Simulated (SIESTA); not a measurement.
Runs of SIESTA 5.4.2 on CuNiAu. It takes space group P3m1 (No. 156, trigonal). Conventional cell: a = 2.746 Å, b = 2.746 Å, c = 6.341 Å, α = 90.00°, β = 90.00°, γ = 120.00°. Au (site symmetry 3m) has 3 Ni at 2.71 Å and 3 Cu at 2.74 Å and 6 Au at 2.75 Å as nearest neighbours. Cu (site symmetry 3m) is surrounded by 3 Ni at 2.48 Å and 3 Au at 2.74 Å and 6 Cu at 2.75 Å. Ni (site symmetry 3m) has 3 Cu at 2.48 Å and 3 Au at 2.71 Å and 6 Ni at 2.75 Å as nearest neighbours. The cell comes from a database or a generator and needn't be the stable form of this composition.

| task | level | potentials or basis | gap on the mesh (eV) | pressure (GPa) | moment (μB) | V0 of scaled cells (Å³/atom) | B0 (GPa) | largest force (eV/Å) |
| --- | --- | --- | --- | --- | --- | --- | --- | --- |
| band structure | PBE | PseudoDojo 0.4 standard (PBE files), DZP (energy shift 0.003 Ry; two zetas on semicore shells) | none | 1.2 | (a) | - | - | 0.05 |
| equation of state | PBEsol | PseudoDojo 0.4 standard (PBEsol files), DZP (energy shift 0.003 Ry; two zetas on semicore shells) | - | - | - | 13.23 | (b) | - |
| equation of state | PBE | PseudoDojo 0.4 standard (PBE files), DZP (energy shift 0.003 Ry; two zetas on semicore shells) | - | - | - | 13.91 | 151 | - |
| band structure | PBEsol | PseudoDojo 0.4 standard (PBEsol files), DZP (energy shift 0.003 Ry; two zetas on semicore shells) | none | -7.0 | 0.00 | - | - | 0.04 |

Alike in all rows: spin collinear, ferromagnetic start; cell as given; k mesh 11 × 11 × 4; smearing fermi-dirac 0.05 eV; grid cutoff 800 Ry; energy shift 0.003 Ry.

Q: Estimate the missing entries.

A: (a) 0.01; (b) 187.

Caveats: short orbitals over semicore shells can move pressures by several GPa; the basis of atomic orbitals isn't converged, which shifts pressures, moduli and gaps; the cell was scaled at fixed shape and fractional positions, which overstates the stiffness of a crystal with free parameters, most of all of layers and chains (some runs).

A k mesh can miss the band edges, and the runs leave out spin-orbit coupling on Au.

A gap of «none» marks a metal or a gap under the smearing width.

Not every run made on this cell is shown here.

Wall time of the runs with 3 atoms in the input: PBE band structure, 5.1 min; PBEsol band structure, 6.4 min; PBE equation of state, 29 min; PBEsol equation of state, 37 min. They ran on one thread of Arm Neoverse V1 or Arm Neoverse V2. Each time covers all that its run computed. The hosts were shared with other jobs.
